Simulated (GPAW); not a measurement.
Runs of GPAW 26.7.0 on SnAs. It takes space group Fm-3m (No. 225, cubic). Conventional cell: a = 5.681 Å, b = 5.681 Å, c = 5.681 Å, α = 90.00°, β = 90.00°, γ = 90.00°. Sn (site symmetry m-3m) is surrounded by 6 As at 2.84 Å. Around As (site symmetry m-3m) lie 6 Sn at 2.84 Å. 

```tsv
task	level	potentials or basis	cell	smearing	eigensolver	optimizer	fmax	max steps	convergence	gap on the mesh (eV)	pressure (GPa)	relaxed volume (Å³/atom)
relaxation of cell and atoms	BLYP+D4	PAW data sets generated in the run's folder for this functional, pw	relaxed	fermi-dirac 0.05 eV	davidson	BFGS	0.05 eV/Å	40	density=1e-05 forces=0.0001	none	0.2	(b)
relaxation of cell and atoms	PBEsol+D4	PAW data sets generated in the run's folder for this functional, pw	relaxed	fermi-dirac 0.05 eV	-	LBFGS	0.02 eV/Å	60	density=1e-05 forces=0.0001	none	0.0	22.73
single point	RPBE	the program's PAW data sets (release 1.2.1) made for this functional, pw	as given	gaussian 0.02 eV	-	-	-	-	-	none	(c)	-
relaxation of cell and atoms	BLYP+D3(BJ)	PAW data sets generated in the run's folder for this functional, pw	relaxed	fermi-dirac 0.05 eV	davidson	LBFGS	0.01 eV/Å	40	density=1e-05 forces=0.0001	none	0.0	23.88
relaxation of cell and atoms	revPBE+D4	the program's PAW data sets (release 1.2.1) made for this functional, pw	relaxed	fermi-dirac 0.05 eV	-	LBFGS	0.02 eV/Å	100	density=1e-05 forces=0.0001	none	0.0	23.13
relaxation of cell and atoms	revPBE+D3(BJ)	the program's PAW data sets (release 1.2.1) made for this functional, pw	relaxed	fermi-dirac 0.05 eV	-	FIRE	0.02 eV/Å	40	density=1e-05 forces=0.0001	none	0.1	22.93
single point	LDA	the program's PAW data sets (release 1.2.1) made for this functional, pw	as given	gaussian 0.02 eV	-	-	-	-	-	none	(a)	-
relaxation of cell and atoms	RPBE+D4	the program's PAW data sets (release 1.2.1) made for this functional, pw	relaxed	fermi-dirac 0.05 eV	-	BFGS	0.02 eV/Å	60	density=1e-05 forces=0.0001	none	0.0	23.01
```

Alike in all rows: no spin polarisation; k mesh 8 × 8 × 8; cutoff (eV) 600.

Question: Fill in the values left out.

Answer: (a) -0.5; (b) 24.14; (c) 6.3.

Caveats: the real-space grid changes only in steps as the cell moves (some runs); pairwise dispersion overbinds metals, which lowers pressure and volume (some runs).

A k mesh can miss the band edges, and the runs leave out spin-orbit coupling on As, Sn.

A gap of «none» marks a metal or a gap under the smearing width.

Runs at the PBE level aren't shown here.

Cost: 8 timed runs behind this (inputs of 2 atoms) needed 16 to 88 s of wall time each (median 72 s), on one thread of Arm Neoverse V1. For example: LDA single point, 16 s; RPBE single point, 17 s; BLYP+D3(BJ) cell relaxation, 61 s; RPBE+D4 cell relaxation, 83 s; revPBE+D4 cell relaxation, 86 s; PBEsol+D4 cell relaxation, 88 s. Each time covers all that its run computed. The hosts were shared with other jobs, which can slow a run.
